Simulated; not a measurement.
**TaC: the effect of functional**

The system is TaC.

```xyz
2
Lattice="0.0000 2.2523 2.2523 2.2523 0.0000 2.2523 2.2523 2.2523 0.0000" Properties=species:S:1:pos:R:3 pbc="T T T"
Ta    0.0000    0.0000    0.0000
C     2.2523    2.2523    2.2523
```

The cell isn't the ideal one: volume scaled by 1.04.

Alike in all runs:

- Program: an electronic-structure code
- Task: single point
- Potentials or basis: all-electron LAPW, scalar-relativistic
- Basis error allowed: 0.001 eV/atom
- k mesh: 10 × 10 × 10
- Occupations: fermi-dirac, width 0.05 eV
- Spin: no spin polarisation

| functional | cutoff | pressure (GPa) |
| --- | --- | --- |
| LDA | 321 eV (chosen from the basis error) | ? |
| PBEsol | 320 eV (chosen from the basis error) | -13.8 |
| r2SCAN | 321 eV (chosen from the basis error) | -9.1 |

Problem. What does the run with functional LDA give?

Solution. Pressure -19.4 GPa.

Runs at the PBE level aren't shown here.

Wall time of the runs with 2 atoms in the input: PBEsol single point, 13 s; LDA single point, 13 s; r2SCAN single point, 17 s. They ran on one thread of Arm Neoverse V1. This isn't a like-for-like benchmark. The hosts were shared with other jobs. The program was a development build.
